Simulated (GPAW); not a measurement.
Crystal: Mo2SeS3.

```xyz
6
Lattice="3.2173 0.0000 0.0000 -1.6086 2.7862 0.0000 0.0000 0.0000 13.0916" Properties=species:S:1:pos:R:3 pbc="T T T"
Mo    0.0000    0.0000    3.3610
Mo    0.0000    1.8575    9.7888
Se    0.0000    1.8575    1.6583
S     0.0000    1.8575    4.8900
S     0.0000    0.0000    8.2466
S     0.0000    0.0000   11.3300
```

The cell comes from a database or a generator and needn't be the stable form of this composition.

Base run:

| Item | Value |
| --- | --- |
| Program | GPAW 26.7.0 |
| Functional | PBEsol |
| Potentials or basis | PAW data sets generated in the run's folder for this functional |
| Cutoff | 600 eV |
| Basis | pw |
| k mesh | 7 × 7 × 2 |
| Occupations | fermi-dirac, width 0.05 eV |
| Spin | no spin polarisation |
| Hubbard terms | Mo d U = 6 eV |

Its results: pressure 3.5 GPa; largest force 0.097 eV/Å.

**Question.** The run is repeated on the same cell with these changes: hubbard terms from Mo d U = 6 eV to none. What comes out?

**Answer.** Pressure -3.2 GPa; largest force 0.156 eV/Å.

Caveats: this functional lacks dispersion, which binds the layers, so the pressure and a relaxed spacing across them are unreliable.

Wall times with 6 atoms in the input: PBEsol band structure, 4.3 min; PBEsol+U band structure, 5.5 min. They ran on one thread of Arm Neoverse V2. The times give a sense of scale, and aren't a controlled comparison. The hosts were shared with other jobs.
